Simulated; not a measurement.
Here is a calculation.

File input.yaml:

```yaml
crystal:
  lattice:
    - [3.3385202152, 0.0, 0.0]
    - [-1.6692601076, 2.8912433174, 0.0]
    - [0.0, 0.0, 12.55107349]
  atoms:
    - { symbol: Ta, position: [-0.018085, -0.013362, 0.751681] }
    - { symbol: Ta, position: [0.000204, 0.007539, 0.249245] }
    - { symbol: S, position: [0.324663, 0.668872, 0.37447] }
    - { symbol: S, position: [0.693412, 0.355549, 0.870534] }
    - { symbol: S, position: [0.663262, 0.331034, 0.62551] }
    - { symbol: S, position: [0.320714, 0.649043, 0.125864] }
kpoints:
  mp_grid: { grid: [9, 9, 3] }
scf:
  occupations: { method: fermi_dirac, width: 0.05 }
hamiltonian:
  xc: pbe
  pseudopotentials: { kind: all_electron, lapw: { basis_error: 0.001 } }
output:
  forces: true
  stress: true
  eigenvalues: true
  populations: true
```

Potentials or basis: all-electron LAPW, scalar-relativistic.

Command:

```sh
$ dft run input.yaml --threads 4 --pin off --max-ram 12288MiB --backend cpu --events-out ev --progress --plain --runs-dir out
```

Problem. Predict the Loewdin charges.

Solution. Ta +0.57, +0.58; S -0.19, -0.17, -0.20 e.

Problem. Predict the band gap on the k mesh.

Solution. None (metal or under the smearing width).

Problem. Estimate the largest force.

Solution. 1.786 eV/Å.

Forces on the atoms (eV/Å):
```
Ta   0.898  1.042 -1.138
Ta  -0.147 -0.610  0.319
S    0.132  0.117 -0.132
S   -0.601 -0.787  1.106
S   -0.303 -0.256  0.057
S    0.021  0.493 -0.211
```

 Spin-orbit coupling is left out, which matters for the levels of Ta.

Timing: the PBE single point behind this (6 atoms in its input) took 84 s (wall time) on 4 threads of AMD EPYC 9R45 (Zen 5), with a peak memory of 2.1 GiB. The host was shared, and the program was a development build.
